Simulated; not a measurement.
The system is AlGaN2.

```xyz
4
Lattice="3.1453 0.0000 0.0000 -1.5726 2.7239 0.0000 0.0000 0.0000 5.0969" Properties=species:S:1:pos:R:3 pbc="T T T"
Ga    1.5726    0.9080    2.5340
Al    0.0000    0.0000    5.0931
N     0.0000    0.0000    3.2017
N     1.5726    0.9080    0.5699
```

The cell comes from a database or a generator and needn't be the stable form of this composition.

Base run:

```yaml
Program: an electronic-structure code
Functional: r2SCAN
Potentials_or_basis: built-in PAW
Cutoff: "500 eV (not typed: the program's choice for these potentials)"
k_mesh: 10 × 10 × 5
Occupations: fermi-dirac, width 0.05 eV
Spin: no spin polarisation
```

Its results: band gap on the k mesh 3.37 eV, direct; pressure -0.4 GPa; largest force 0.081 eV/Å.

Question: The run is repeated on the same cell with these changes: functional from r2SCAN to LDA; cutoff from 500 eV (not typed: the program's choice for these potentials) to 420 eV (not typed: the program's choice for these potentials). What comes out?

Answer: Band gap on the k mesh 2.89 eV, direct; pressure -5.0 GPa; largest force 0.178 eV/Å.

r2SCAN gives the wider gap, since meta-GGAs in the generalised Kohn-Sham scheme recover part of the derivative discontinuity.

Caveats: the PAW data sets come from PBE, with cores solved anew for the run's functional, which leaves a small shift of forces and pressure.

Wall time of the runs with 4 atoms in the input: LDA band structure, 8.6 s on one thread of Intel Xeon at 2.3 GHz; r2SCAN band structure, 19 s on 2 threads of Arm Neoverse N1. Each time covers all that its run computed. The hosts were shared, so the times are rough. The program was a development build.
